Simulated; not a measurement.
BeI2: levels along high-symmetry lines

```yaml
crystal:
  lattice:
    - [-3.01250, 5.65800, 3.01750]
    - [3.01250, -5.65800, 3.01750]
    - [3.01250, 5.65800, -3.01750]
  atoms:
    - { symbol: Be, position: [0.25000, 0.25000, 0.00000] }
    - { symbol: Be, position: [0.75000, 0.75000, 0.00000] }
    - { symbol: I, position: [0.11811, 0.22131, 0.33942] }
    - { symbol: I, position: [0.88189, 0.77869, 0.66058] }
    - { symbol: I, position: [0.38189, 0.72131, 0.10320] }
    - { symbol: I, position: [0.61811, 0.27869, 0.89680] }
```

Atoms are numbered in the order listed.

Conventional cell: a = 6.025 Å, b = 11.316 Å, c = 6.035 Å, α = 90.00°, β = 90.00°, γ = 90.00°. Be (atom 1) is surrounded by 4 I at 2.42 Å. I (atom 3) is surrounded by 2 Be at 2.42 Å.

The cell is COD entry 1526852, as deposited and not checked against the literature; nothing was relaxed.

Spin–orbit coupling is left out, though it moves levels of the heavy atoms by tenths of an eV or more.

All numbers below come from DFT, PBE, all-electron LAPW, scalar-relativistic.

Sampling and basis: a Γ-centred 4×5×4 k mesh, Fermi–Dirac smearing of 0.01 eV, basis error target 1 meV/atom, no spin polarisation; this mesh doesn't keep the crystal's whole symmetry, which leaves small spurious terms.

Points in fractions of the reciprocal vectors of this cell: Γ (0, 0, 0), X (0.5, -0.5, 0.5), F0 (0.321, -0.321, 0.679), Σ0 (-0.321, 0.321, 0.321), Λ0 (0.321, 0.321, -0.321), G0 (0.679, -0.321, 0.321). The path joins them by straight lines in the order Γ–X–F0–Σ0–Γ–Λ0–G0–X–Γ; legs that retrace an earlier one aren't tabulated. Energies are in eV from the top of the valence band.

Problem. Metal or insulator at this level of theory?

Solution. An insulator or semiconductor: gap 3.85 eV, indirect from the line Σ0 (-0.321, 0.321, 0.321)–Γ to the line G0 (0.679, -0.321, 0.321)–X (0.5, -0.5, 0.5).

Problem. Tabulate bands 52 to 57, counted from the lowest band of the run, along the path.

Solution. 
```json
{"k (1/Å)": "0.00", "point": "Γ", "band 52": "-0.33", "band 53": "-0.05", "band 54": "-0.02", "band 55": "4.10", "band 56": "4.71", "band 57": "4.76"}
{"k (1/Å)": "0.14", "point": "", "band 52": "-0.38", "band 53": "-0.20", "band 54": "-0.11", "band 55": "4.22", "band 56": "4.61", "band 57": "5.00"}
{"k (1/Å)": "0.28", "point": "", "band 52": "-0.51", "band 53": "-0.48", "band 54": "-0.23", "band 55": "4.31", "band 56": "4.55", "band 57": "4.99"}
{"k (1/Å)": "0.42", "point": "", "band 52": "-0.66", "band 53": "-0.49", "band 54": "-0.31", "band 55": "3.99", "band 56": "4.53", "band 57": "4.98"}
{"k (1/Å)": "0.56", "point": "X", "band 52": "-0.73", "band 53": "-0.52", "band 54": "-0.31", "band 55": "3.87", "band 56": "4.37", "band 57": "4.83"}
{"k (1/Å)": "0.65", "point": "", "band 52": "-0.74", "band 53": "-0.50", "band 54": "-0.28", "band 55": "3.91", "band 56": "4.38", "band 57": "4.90"}
{"k (1/Å)": "0.74", "point": "", "band 52": "-0.77", "band 53": "-0.44", "band 54": "-0.19", "band 55": "4.04", "band 56": "4.43", "band 57": "5.10"}
{"k (1/Å)": "0.84", "point": "", "band 52": "-0.81", "band 53": "-0.39", "band 54": "-0.10", "band 55": "4.24", "band 56": "4.55", "band 57": "5.35"}
{"k (1/Å)": "0.93", "point": "F0", "band 52": "-0.81", "band 53": "-0.39", "band 54": "-0.03", "band 55": "4.48", "band 56": "4.73", "band 57": "5.59"}
{"k (1/Å)": "1.09", "point": "", "band 52": "-0.80", "band 53": "-0.44", "band 54": "-0.01", "band 55": "4.79", "band 56": "5.00", "band 57": "5.68"}
{"k (1/Å)": "1.24", "point": "", "band 52": "-0.80", "band 53": "-0.46", "band 54": "-0.05", "band 55": "5.05", "band 56": "5.28", "band 57": "5.62"}
{"k (1/Å)": "1.40", "point": "", "band 52": "-0.80", "band 53": "-0.44", "band 54": "-0.01", "band 55": "4.79", "band 56": "5.00", "band 57": "5.68"}
{"k (1/Å)": "1.56", "point": "Σ0", "band 52": "-0.81", "band 53": "-0.39", "band 54": "-0.03", "band 55": "4.48", "band 56": "4.73", "band 57": "5.59"}
{"k (1/Å)": "1.73", "point": "", "band 52": "-0.72", "band 53": "-0.57", "band 54": "-0.02", "band 55": "4.96", "band 56": "5.13", "band 57": "5.55"}
{"k (1/Å)": "1.89", "point": "", "band 52": "-0.56", "band 53": "-0.44", "band 54": "-0.15", "band 55": "4.86", "band 56": "5.25", "band 57": "5.42"}
{"k (1/Å)": "2.06", "point": "", "band 52": "-0.40", "band 53": "-0.30", "band 54": "-0.09", "band 55": "4.30", "band 56": "4.92", "band 57": "5.07"}
{"k (1/Å)": "2.23", "point": "Γ", "band 52": "-0.33", "band 53": "-0.05", "band 54": "-0.02", "band 55": "4.10", "band 56": "4.71", "band 57": "4.76"}
{"k (1/Å)": "2.39", "point": "", "band 52": "-0.62", "band 53": "-0.10", "band 54": "-0.09", "band 55": "4.33", "band 56": "4.73", "band 57": "5.11"}
{"k (1/Å)": "2.56", "point": "", "band 52": "-0.84", "band 53": "-0.26", "band 54": "-0.13", "band 55": "4.71", "band 56": "4.99", "band 57": "5.36"}
{"k (1/Å)": "2.73", "point": "", "band 52": "-0.93", "band 53": "-0.43", "band 54": "-0.07", "band 55": "4.66", "band 56": "4.74", "band 57": "5.30"}
{"k (1/Å)": "2.90", "point": "Λ0", "band 52": "-0.82", "band 53": "-0.48", "band 54": "-0.23", "band 55": "4.10", "band 56": "5.07", "band 57": "5.36"}
{"k (1/Å)": "3.05", "point": "", "band 52": "-0.85", "band 53": "-0.40", "band 54": "-0.16", "band 55": "4.32", "band 56": "4.92", "band 57": "5.51"}
{"k (1/Å)": "3.21", "point": "", "band 52": "-0.88", "band 53": "-0.26", "band 54": "-0.26", "band 55": "4.64", "band 56": "4.64", "band 57": "5.97"}
{"k (1/Å)": "3.37", "point": "", "band 52": "-0.85", "band 53": "-0.40", "band 54": "-0.16", "band 55": "4.32", "band 56": "4.92", "band 57": "5.51"}
{"k (1/Å)": "3.53", "point": "G0", "band 52": "-0.82", "band 53": "-0.48", "band 54": "-0.23", "band 55": "4.10", "band 56": "5.07", "band 57": "5.36"}
{"k (1/Å)": "3.62", "point": "", "band 52": "-0.63", "band 53": "-0.48", "band 54": "-0.45", "band 55": "3.93", "band 56": "4.91", "band 57": "5.39"}
{"k (1/Å)": "3.71", "point": "", "band 52": "-0.73", "band 53": "-0.49", "band 54": "-0.46", "band 55": "3.86", "band 56": "4.60", "band 57": "5.26"}
{"k (1/Å)": "3.80", "point": "", "band 52": "-0.73", "band 53": "-0.51", "band 54": "-0.35", "band 55": "3.85", "band 56": "4.42", "band 57": "4.95"}
{"k (1/Å)": "3.90", "point": "X", "band 52": "-0.73", "band 53": "-0.52", "band 54": "-0.31", "band 55": "3.87", "band 56": "4.37", "band 57": "4.83"}
```

The run behind this (6 atoms in its input) needed 98 s of wall time on 2 threads (processor not recorded). The program was a development build.
